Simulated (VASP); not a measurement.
# GaN (Fm-3m) in VASP: notebook, part 3 of 3

VASP 6.6.1. Earlier steps stand in the parts before.

### 6 Single point, r2SCAN

The input, INCAR:

```
PREC = Accurate
ENCUT = 200
EDIFF = 1E-7
ISMEAR = 0
SIGMA = 0.05
LREAL = F
LASPH = T
NELM = 100
ALGO = Normal
ISIF = 2
LWAVE = F
LCHARG = F
METAGGA = R2SCAN
LMIXTAU = T
NBANDS = 16
ADDGRID = F
```

The input, KPOINTS:

```
Automatic mesh
0
Gamma
  9 9 9
```

The input, POSCAR:

```
GaN
1.0
    0.0000000000      2.1352350000      2.1352350000
    2.1352350000      0.0000000000      2.1352350000
    2.1352350000      2.1352350000      0.0000000000
Ga N
1 1
Direct
    0.0000000000      0.0000000000      0.0000000000
    0.5000000000      0.5000000000      0.5000000000
```

Potentials or basis: VASP PAW PBE potentials, release 64 (Ga_d, N).

Run with:

```
$ cat potpaw_PBE.64/Ga_d/POTCAR potpaw_PBE.64/N/POTCAR > POTCAR
$ mpirun -np 1 vasp_std > vasp.out
```

OUTCAR:

```text
PREC = Accurate
   ENCUT = 200
   EDIFF = 1E-7
   ISMEAR = 0
   LREAL = F
   LASPH = T
   NELM = 100
   ISIF = 2
   METAGGA = R2SCAN

 Found     35 irreducible k-points:

 Following reciprocal coordinates:
            Coordinates               Weight
  0.000000  0.000000  0.000000      1.000000
  0.111111  0.000000  0.000000      8.000000
  0.222222  0.000000  0.000000      8.000000
  0.333333  0.000000  0.000000      8.000000
  0.444444  0.000000  0.000000      8.000000
  0.111111  0.111111  0.000000      6.000000
   k-points           NKPTS =     35   k-points in BZ     NKDIM =     35   number of bands    NBANDS=     16
   number of dos      NEDOS =    301   number of ions     NIONS =      2
   total plane-waves  NPLWV =   2744
   dimension x,y,z NGX =    14 NGY =   14 NGZ =   14
   dimension x,y,z NGXF=    28 NGYF=   28 NGZF=   28
   ions per type =               1   1
   NGX,Y,Z   is equivalent  to a cutoff of   7.71,  7.71,  7.71 a.u.
   NGXF,Y,Z  is equivalent  to a cutoff of  15.42, 15.42, 15.42 a.u.
 SYSTEM =  unknown system
   PREC   = accura    normal or accurate (medium, high low for compatibility)
   ISTART =      0    job   : 0-new  1-cont  2-samecut
   ICHARG =      2    charge: 1-file 2-atom 10-const
   ISPIN  =      1    spin polarized calculation?
   LNONCOLLINEAR =      F non collinear calculations
   LSORBIT =      F    spin-orbit coupling
   LASPH  =      T    aspherical Exc in radial PAW
   ENCUT  =  200.0 eV  14.70 Ry    3.83 a.u.   3.48  3.48  3.48*2*pi/ulx,y,z
   NELM   =    100;   NELMIN=  2; NELMDL= -5     # of ELM steps
   EDIFF  = 0.1E-06   stopping-criterion for ELM
   LREAL  =      F    real-space projection
   EDIFFG = 0.1E-05   stopping-criterion for IOM
   NSW    =      0    number of steps for IOM
   IBRION =     -1    ionic relax: 0-MD 1-quasi-New 2-CG
   NFREE  =      0    steps in history (QN), initial steepest desc. (CG)
   ISIF   =      2    stress and relaxation
   ISYM   =      2    0-nonsym 1-usesym 2-fastsym
   POTIM  = 0.5000    time-step for ionic-motion
   TEBEG  =    0.0;   TEEND  =   0.0 temperature during run
   PSTRESS=    0.0 pullay stress
   NELECT =      18.0000    total number of electrons
   NUPDOWN=      -1.0000    fix difference up-down
   EMIN   =  10.00;   EMAX   =-10.00  energy-range for DOS
   EFERMI =   0.00;   METHOD = LEGACY
   ISMEAR =     0;   SIGMA  =   0.05  broadening in eV -4-tet -1-fermi 0-gaus
   EFERMI_NEDOS =   21; number of points for ismear=-14 and -15
   IALGO  =     38    algorithm
   IMIX   =      4    mixing-type and parameters
     AMIX     =   0.40;   BMIX     =  1.00
     AMIX_MAG =   1.60;   BMIX_MAG =  1.00
  volume/ion in A,a.u.               =       9.74        65.70
  Fermi-wavevector in a.u.,A,eV,Ry     =   1.594814  3.013761 34.605481  2.543431
  Thomas-Fermi vector in A             =   2.692830
   LORBIT       =      0    0 simple, 1 ext, 2 COOP (PROOUT), +10 PAW based schemes
   METAGGA = R2SCAN    functional components
   LHFCALC =     F    Hartree Fock is set to
   AEXX    =    0.0000 exact exchange contribution
   IVDW    =     0    specifies the selected vdW correction
   LEPSILON=     F    determine dielectric tensor
   LRPA    =     F    only Hartree local field effects (RPA)
 non-spin polarized calculation
 Gauss-broadening in eV      SIGMA  =   0.05
  energy-cutoff  :      200.00
  volume of cell :       19.47
 maximum number of plane-waves:       137
 NGX is ok and might be reduce to    14
   NGX =  7   NGY =  7   NGZ =  7

 number of electron      17.9999908 magnetization

 Free energy of the ion-electron system (eV)
  ---------------------------------------------------
  ext. energy  EPLUGINS =         0.00000000
  ---------------------------------------------------
  free energy    TOTEN  =       -20.77887364 eV

  energy without entropy =      -20.77887364  energy(sigma->0) =      -20.77887364

 E-fermi :   7.8649     XC(G=0): -13.9601

 val. band max:        7.5222566332   @ k =  -0.2222   0.1111   0.0000
 cond. band min:       8.3518847321   @ k =   0.4444   0.4444   0.0000
 fundamental gap:      0.8296280989
 Fermi energy:         7.8648642811

 k-point     1 :       0.0000    0.0000    0.0000
  band No.  band energies     occupation
      1     -10.9757      2.00000
      2      -7.6577      2.00000
      3      -7.6577      2.00000
      4      -7.6576      2.00000
      5      -7.5592      2.00000
      6      -7.5592      2.00000
[... 8 lines left out ...]
     15      23.8336      0.00000
     16      23.8339      0.00000

 k-point     2 :       0.1111    0.0000    0.0000
  band No.  band energies     occupation
      1     -10.7439      2.00000
      2      -7.6154      2.00000
      3      -7.6045      2.00000
      4      -7.6041      2.00000
      5      -7.5276      2.00000
      6      -7.5273      2.00000
[... 8 lines left out ...]
     15      23.9515      0.00000
     16      23.9516      0.00000

 k-point     3 :       0.2222    0.0000    0.0000
  band No.  band energies     occupation
      1     -10.1142      2.00000
      2      -7.6833      2.00000
      3      -7.6527      2.00000
      4      -7.6523      2.00000
      5      -7.5239      2.00000
      6      -7.5236      2.00000
[... 8 lines left out ...]
     15      25.3372      0.00000
     16      25.3373      0.00000

 k-point     4 :       0.3333    0.0000    0.0000
  band No.  band energies     occupation
      1      -9.1946      2.00000
      2      -7.6944      2.00000
      3      -7.6941      2.00000
      4      -7.6204      2.00000
      5      -7.4291      2.00000
      6      -7.4289      2.00000
[... 8 lines left out ...]
     15      27.7321      0.00000
     16      27.7322      0.00000

 k-point     5 :       0.4444    0.0000    0.0000
  band No.  band energies     occupation
      1      -8.3993      2.00000
      2      -7.7457      2.00000
      3      -7.7454      2.00000
      4      -7.6314      2.00000
      5      -7.3842      2.00000
      6      -7.3841      2.00000
[... 8 lines left out ...]
     15      30.7391      0.00000
     16      30.7392      0.00000

 k-point     6 :       0.1111    0.1111    0.0000
  band No.  band energies     occupation
      1     -10.6746      2.00000
      2      -7.6080      2.00000
      3      -7.5581      2.00000
      4      -7.5580      2.00000
      5      -7.5577      2.00000
      6      -7.5030      2.00000
[... 8 lines left out ...]
     15      26.2072      0.00000
     16      26.2073      0.00000

 [... further k-points ...]

------------------------ aborting loop because EDIFF is reached ----------------------------------------

  FORCE on cell =-STRESS in cart. coord.  units (eV):
  Direction    XX          YY          ZZ          XY          YZ          ZX
  --------------------------------------------------------------------------------------
  -------------------------------------------------------------------------------------
  Total      -18.2484975    -18.2484975    -18.2484975      0.0000000     -0.0000000      0.0000000
  in kB    -1501.6567072  -1501.6567072  -1501.6567072      0.0000000     -0.0000000      0.0000000
  external PRESSURE =   -1501.6567072 kB  Pullay stress =       0.0000000 kB

 VOLUME and BASIS-vectors are now :
 -----------------------------------------------------------------------------
  energy-cutoff  :      200.00
  volume of cell :       19.47
      direct lattice vectors                 reciprocal lattice vectors
     0.000000000  2.135235000  2.135235000    -0.234166263  0.234166263  0.234166263
     2.135235000  0.000000000  2.135235000     0.234166263 -0.234166263  0.234166263
     2.135235000  2.135235000  0.000000000     0.234166263  0.234166263 -0.234166263

 POSITION                                       TOTAL-FORCE (eV/Angst)
 -----------------------------------------------------------------------------------
      0.00000      0.00000      0.00000         0.000000      0.000000     -0.000000
      2.13524      2.13524      2.13524        -0.000000     -0.000000      0.000000
 -----------------------------------------------------------------------------------
    total drift:                               -0.000000      0.000000      0.000000

  FREE ENERGIE OF THE ION-ELECTRON SYSTEM (eV)
  ---------------------------------------------------
  free  energy   TOTEN  =       -20.7788736414 eV

  energy  without entropy=      -20.7788736414  energy(sigma->0) =      -20.77887364
```

OSZICAR:

```text
N       E                     dE             d eps       ncg     rms          rms(c)
DAV:   1     0.299862854144E+02    0.29986E+02   -0.58014E+03  1216   0.116E+03
DAV:   2    -0.231348273814E+02   -0.53121E+02   -0.50749E+02  1312   0.197E+02
DAV:   3    -0.247181741841E+02   -0.15833E+01   -0.15817E+01  1248   0.323E+01
[... 18 lines left out ...]
DAV:  22    -0.207788722667E+02    0.28847E-05   -0.58126E-09   616   0.650E-04    0.902E-04
DAV:  23    -0.207788735788E+02   -0.13120E-05   -0.27094E-09   616   0.431E-04    0.181E-04
DAV:  24    -0.207788734466E+02    0.13220E-06   -0.62013E-10   608   0.172E-04    0.524E-05
DAV:  25    -0.207788736489E+02   -0.20235E-06   -0.76361E-11   576   0.107E-04    0.312E-05
DAV:  26    -0.207788736414E+02    0.75415E-08   -0.26813E-11   584   0.446E-05
   1 F= -.20778874E+02 E0= -.20778874E+02  d E =-.377472E-23
```

It took 30 s on 1 thread of AMD EPYC 7R43 (Zen 3), shared host; peak memory 0.08 GiB.

The run converged, but a check on its numbers failed (symmetry, net force, bounds or a known fault of this set-up), so they aren't taken as properties of the crystal.

Caveat: the cutoff lies under the usual one of these potentials, so the numbers hold a large basis-set error; the pressure on the cell as given is tens of GPa; the PAW data sets were made with another functional, which shifts forces and pressure a little; an odd mesh through Γ misses points on the zone boundary, where band edges often lie.

### 7 For comparison

An earlier run on the cell as given: functional PBE; potentials or basis VASP PAW PBE potentials, release 64 (Ga_d, N); cutoff 520 eV; k mesh 11 × 11 × 11; occupations fermi-dirac, width 0.05 eV; no spin polarisation.

- Pressure: 0.4 GPa
- Band gap on the k mesh: 0.54 eV, indirect (least direct gap 2.37 eV)
